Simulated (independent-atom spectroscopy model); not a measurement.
## La₂SO₂: electron backscattering and penetration

Material: La₂SO₂, density 5.763 g/cm³ (from a cell in the Crystallography Open Database). Simulated by single-scattering Monte Carlo in a thick homogeneous target (6000 tracks per energy, so values carry statistical noise): Dirac partial-wave elastic cross sections of free atoms and continuous slowing down by the Joy-Luo formula, without straggling or secondary electrons. Tracks are followed down to 3 % of the beam energy or 100 eV, whichever is larger.

Input settings:

```yaml
task: "sem"
elements: ["La", "S", "O"]
counts: [2, 1, 2]
density: 5.763   # g/cm^3
beam_energy: [5, 7, 50]   # keV
tilt: 0   # deg
```

Beam tilt 0° from the normal.

| beam (keV) | backscatter coefficient | mean exit energy / beam energy | depth holding 99 % of tracks (nm) | median deposition depth (nm) | radius holding 90 % of exits (nm) |
| --- | --- | --- | --- | --- | --- |
| 5 | 0.36 | 0.71 | 180 | 57 | 96 |
| 7 | 0.36 | 0.71 | 320 | 95 | 160 |
| 50 | 0.38 | 0.73 | 7300 | 2200 | 4100 |

Run: 2.7 s of CPU time on 1 thread of Intel(R) Xeon(R) Processor @ 2.60GHz (shared host), peak memory 0.87 GiB.
